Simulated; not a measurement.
The system is VRu.

```xyz
2
Lattice="2.9900 0.0000 0.0000 0.0000 2.9900 0.0000 0.0000 0.0000 2.9900" Properties=species:S:1:pos:R:3 pbc="T T T"
Ru    0.0000    0.0000    0.0000
V     1.4950    1.4950    1.4950
```

```yaml
Program: an electronic-structure code
Task: single point
Functional: PBEsol
Potentials_or_basis: built-in PAW
Cutoff: "420 eV (not typed: the program's choice for these potentials)"
k_mesh: 9 × 9 × 9
Occupations: fermi-dirac, width 0.05 eV
Spin: collinear spin, ferromagnetic start
Starting_moments: "[1.0, 2.0] μB"
```

On this cell: pressure -4.7 GPa; largest force zero by symmetry; net moment 0.41 μB per cell; site moments Ru -0.01; V +0.37 μB; band gap on the k mesh none (metal or under the smearing width).

The same run follows on a disturbed copy (atoms moved at random, drawn with an rms of 0.05 Å):

```xyz
2
Lattice="2.9900 0.0000 0.0000 0.0000 2.9900 0.0000 0.0000 0.0000 2.9900" Properties=species:S:1:pos:R:3 pbc="T T T"
Ru    0.0331    0.0349    0.0143
V     1.4607    1.5105    1.5039
```

Problem. What does the disturbed cell give?

Solution. The energy (extrapolated to zero smearing) moves by +1.0 meV/atom; pressure -4.7 GPa; largest force 0.038 eV/Å; net moment 0.12 μB per cell; site moments Ru -0.00; V +0.10 μB; band gap on the k mesh none (metal or under the smearing width).

Forces on the atoms (eV/Å):
```
Ru  -0.037 -0.011 -0.003
V    0.037  0.011  0.003
```

Caveats: the PAW data sets come from PBE, with cores solved anew for the run's functional, which leaves a small shift of forces and pressure; the starting moments weren't kept (some runs).

Of two timed runs behind this (PBEsol single point; inputs of 2 atoms), the shorter needed 3.7 s of wall time and the longer 70 s, on 2 threads of Arm Neoverse V2. Launch command: `dft run input.yaml --threads 2 --pin off --max-ram 5632MiB --backend cpu --events-out ev --progress --plain --runs-dir out`. The hosts were shared, so the times are rough. The program was a development build.
